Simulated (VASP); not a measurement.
Crystal: LiO.

```
O Li
1.0
     2.67161    0.00000    0.00000
     0.00000    2.67161    0.00000
     0.00000    0.00000    2.13188
O Li
1 1
Direct
  0.50000 0.50000 0.50000
  0.00000 0.00000 0.00000
```

The cell comes from a database or a generator and needn't be the stable form of this composition.

| Quantity | Value |
| --- | --- |
| Program | VASP 6.6.1 |
| Task | single point |
| Functional | PBE |
| Potentials or basis | VASP PAW PBE potentials, release 64 (O, Li_sv) |
| Cutoff | 520 eV |
| k mesh | 10 × 10 × 12 |
| Occupations | fermi-dirac, width 0.05 eV |
| Spin | no spin polarisation |

On this cell: largest force under 0.003 eV/Å; band gap on the k mesh none (metal or under the smearing width).

The same run follows on a disturbed copy (atoms moved at random, drawn with an rms of 0.05 Å):

```
O Li
1.0
     2.67161    0.00000    0.00000
     0.00000    2.67161    0.00000
     0.00000    0.00000    2.13188
O Li
1 1
Direct
  0.50258 0.48700 0.49423
  0.01446 0.01639 0.98202
```

Task: What changes?

Result: The energy (extrapolated to zero smearing) moves by +2.8 meV/atom; largest force 0.128 eV/Å; band gap on the k mesh none (metal or under the smearing width).

Forces on the atoms (eV/Å):
```
O    0.050  0.115 -0.026
Li  -0.050 -0.115  0.026
```

Caveats: an odd number of electrons without spin polarisation forces a metal; a magnetic or distorted state may lie lower.

Of two timed runs behind this (PBE single point; inputs of 2 atoms), the shorter took 16 s of wall time and the longer 64 s, on one MPI rank of AMD EPYC 7R43 (Zen 3). Launch command: `mpirun -np 1 vasp_std > vasp.out`. The hosts were shared with other jobs.
